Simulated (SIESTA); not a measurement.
Something may be wrong with this SIESTA 5.4.2 calculation of MnSe.

The input MnSe.fdf:

```
SystemName                      MnSe
SystemLabel                     MnSe
NumberOfSpecies                 2
NumberOfAtoms                   2
%block ChemicalSpeciesLabel
  1  34 Se
  2  25 Mn
%endblock ChemicalSpeciesLabel

LatticeConstant                 4.1153614700 Ang
%block LatticeParameters
  1.0000000000 1.0000000000 1.0000000000 59.9999999993 59.9999999999 60.0000000002
%endblock LatticeParameters
AtomicCoordinatesFormat         Fractional
%block AtomicCoordinatesAndAtomicSpecies
     0.7500000000     0.7500000000     0.7500000000  1  Se
     0.0000000000     0.0000000000     0.0000000000  2  Mn
%endblock AtomicCoordinatesAndAtomicSpecies

%block kgrid.MonkhorstPack
    8   0   0  0.0
    0   8   0  0.0
    0   0   8  0.0
%endblock kgrid.MonkhorstPack
XC.Functional                   GGA
XC.Authors                      revPBE
PAO.BasisSize                   DZP
PAO.EnergyShift                 0.01 Ry
Mesh.Cutoff                     800 Ry
Spin                            polarized
%block DM.InitSpin
    1   0.000
    2   4.000
%endblock DM.InitSpin
Spin.Fix                        true
Spin.Total                      4.00
DFTU.ProjectorGenerationMethod  1
%block DFTU.Proj
  Mn 1
  n=3 2
  5.00 0.00
  0.0
%endblock DFTU.Proj
OccupationFunction              FD
ElectronicTemperature           0.05 eV
MaxSCFIterations                75
SCF.MustConverge                false
SCF.Mixer.Method                Linear
SCF.Mixer.Weight                0.9
SCF.Mixer.History               10
SCF.DM.Tolerance                5.0e-05
SCF.H.Tolerance                 1.0e-03 eV
WriteForces                     true
Charge.Mulliken                 end
```

Potentials or basis: PseudoDojo 0.4 standard (PBE files), DZP (energy shift 0.01 Ry).

Run with:

```bash
$ siesta < MnSe.fdf > MnSe.out 2>&1
```

MnSe.out:

```text
Version         : 5.4.2

                           ***********************
                           *  WELCOME TO SIESTA  *
                           ***********************

 NOTE: Siesta V5 introduces some new defaults for basis-set generation
 NOTE: which might lead to slightly different numerical results.
 NOTE: Please see the manual for full details and compatibility measures.

reinit: Reading from standard input
reinit: Dumping input in INPUT_TMP.18211
************************** Dump of input data file ****************************
SystemName                      MnSe
SystemLabel                     MnSe
NumberOfSpecies                 2
NumberOfAtoms                   2
%block ChemicalSpeciesLabel
  1  34 Se
  2  25 Mn
%endblock ChemicalSpeciesLabel
LatticeConstant                 4.1153614700 Ang
%block LatticeParameters
  1.0000000000 1.0000000000 1.0000000000 59.9999999993 59.9999999999 60.0000000002
%endblock LatticeParameters
AtomicCoordinatesFormat         Fractional
%block AtomicCoordinatesAndAtomicSpecies
     0.7500000000     0.7500000000     0.7500000000  1  Se
     0.0000000000     0.0000000000     0.0000000000  2  Mn
%endblock AtomicCoordinatesAndAtomicSpecies
%block kgrid.MonkhorstPack
    8   0   0  0.0
    0   8   0  0.0
    0   0   8  0.0
%endblock kgrid.MonkhorstPack
[... 828 lines left out ...]
               3s      4s      4s      3py     3pz     3px     4py     4pz
               4px     3dxy    3dyz    3dz2    3dxz    3dx2-y2 3dxy    3dyz
               3dz2    3dxz    3dx2-y2
   2  2.821   0.662   1.635  -0.584   0.099   0.099   0.099   0.332   0.332
              0.332  -0.048  -0.052  -0.045  -0.052  -0.048   0.012   0.014

              0.010   0.014   0.012

mulliken: Qtot =       17.500

mulliken: Spin DOWN

Species: Se
Atom  Qatom  Qorb
               4s      4s      4py     4pz     4px     4py     4pz     4px
               3dxy    3dyz    3dz2    3dxz    3dx2-y2 4dxy    4dyz    4dz2
               4dxz    4dx2-y2
   1 12.459   0.678   0.368   0.323   0.323   0.323   0.876   0.876   0.876
              1.000   1.000   1.000   1.000   1.000   0.563   0.565   0.560

              0.565   0.563

Species: Mn
Atom  Qatom  Qorb
               3s      4s      4s      3py     3pz     3px     4py     4pz
               4px     3dxy    3dyz    3dz2    3dxz    3dx2-y2 3dxy    3dyz
               3dz2    3dxz    3dx2-y2
   2  1.041   0.570   0.632  -0.110   0.012   0.012   0.012   0.039   0.039
              0.039  -0.052  -0.057  -0.047  -0.057  -0.052   0.012   0.014

              0.010   0.014   0.012

mulliken: Qtot =       13.500

Mulliken Atomic Populations:
Atom #   charge [q] valence [e]      Sz [e]  Species
     1   -11.137553   27.137553    2.219875  Se
     2    11.137553    3.862447    1.780125  Mn
 Total     0.000000                4.000000

Job completed
```

Among its messages:

```text
SCF_NOT_CONV: SCF did not converge  in maximum number of steps.
xc_check: WARNING: Pseudopotential generated with GGA PBE functional
```

Question: Diagnose the run.

Answer: The run did not converge. The input holds a flaw that was put in on purpose: linear mixing with far too large a weight (SCF.Mixer.Method = Linear; SCF.Mixer.Weight = 0.9).

The revPBE+U single point behind this (2 atoms in its input) lasted 2.7 min of wall time on one thread of Arm Neoverse V1. The host was shared, so the time is rough.
